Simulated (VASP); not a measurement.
# LiTaO3: Born charges and dielectric tensor with LDA

The system is LiTaO3.

```
Li Ta O
1.0
     2.53777    1.46518    4.55776
    -2.53777    1.46518    4.55776
     0.00000   -2.93037    4.55776
Li Ta O
2 2 6
Cartesian
  0.0000 0.0000 9.7972
  0.0000 0.0000 2.9605
  0.0000 0.0000 0.0131
  0.0000 0.0000 6.8498
  -0.8948 -1.2765 8.1649
  -0.6580 1.4131 8.1649
  1.5528 -0.1367 8.1649
  0.6580 -1.5172 5.8860
  0.9849 1.3285 5.8860
  -1.6430 0.1887 5.8860
```

```yaml
Program: VASP 6.6.1
Task: Born charges and dielectric tensor
Functional: LDA
Potentials_or_basis: VASP PAW LDA potentials, release 64 (Li_sv, Ta_pv, O)
Cutoff: 600 eV
k_mesh: 3 × 3 × 3
Occupations: gaussian, width 0.02 eV
Spin: no spin polarisation
Further_INCAR_settings: ALGO = Normal; EDIFF = 1e-08; IBRION = 8; NSW = 1
```

* Band gap on the k mesh: 3.77 eV, direct
* Electronic dielectric tensor (diagonal): 5.21, 5.21, 5.54
* Born charges (mean of the diagonal): Li +1.11; Ta +7.43; O -2.85 e
* Highest phonon frequency at Γ, LO-TO splitting left out: 921 cm⁻¹

Levels at points of the mesh, in eV from the valence-band top:
```tsv
k point	band 30	band 31	band 32	band 33	band 34	band 35
(0.00, 0.00, 0.00)	-0.26	0.00	0.00	3.77	3.77	4.09
```

Phonon frequencies in cm⁻¹ (negative: imaginary):
```
              q point                                                                                                          frequencies
(0.000, 0.000, 0.000)  -2 -2 0 143 143 177 192 192 212 250 250 271 288 329 329 386 401 402 402 414 414 449 461 461 593 596 596 684 684 921
```

Electronic dielectric tensor:
```
5.21 0.00 0.00
0.00 5.21 0.00
0.00 0.00 5.54
```

Born effective charge tensors (e):
atom 1, Li
```
 1.15  0.17  0.00
-0.17  1.15  0.00
 0.00  0.00  1.04
```
atom 2, Li
```
 1.15 -0.17  0.00
 0.17  1.15  0.00
 0.00  0.00  1.04
```
atom 3, Ta
```
 7.34 -1.60  0.00
 1.60  7.34  0.00
 0.00  0.00  7.59
```
atom 4, Ta
```
 7.34  1.60  0.00
-1.60  7.34  0.00
 0.00  0.00  7.59
```
atom 5, O
```
-3.54 -0.89  1.68
-0.91 -2.12  0.85
 1.73  0.81 -2.88
```
atom 6, O
```
-1.70 -0.16 -0.10
-0.17 -3.96 -1.88
-0.17 -1.91 -2.88
```
atom 7, O
```
-3.25  1.07 -1.57
 1.05 -2.41  1.03
-1.57  1.10 -2.88
```
atom 8, O
```
-1.70  0.16  0.10
 0.17 -3.96 -1.88
 0.17 -1.91 -2.88
```
atom 9, O
```
-3.25 -1.07  1.57
-1.05 -2.41  1.03
 1.57  1.10 -2.88
```
atom 10, O
```
-3.54  0.89 -1.68
 0.91 -2.12  0.85
-1.73  0.81 -2.88
```

Wall time 58 min on 1 thread of Intel(R) Xeon(R) Platinum 8259CL CPU @ 2.50GHz (Skylake/Cascade Lake), with other jobs on the host, peak memory 0.52 GiB.

Caveat: the k mesh is coarse (spacing up to 0.50 Å⁻¹), so the values aren't converged; spin-orbit coupling is left out, which moves the levels of the heavy elements; an odd mesh through Γ misses points on the zone boundary, where band edges often lie.
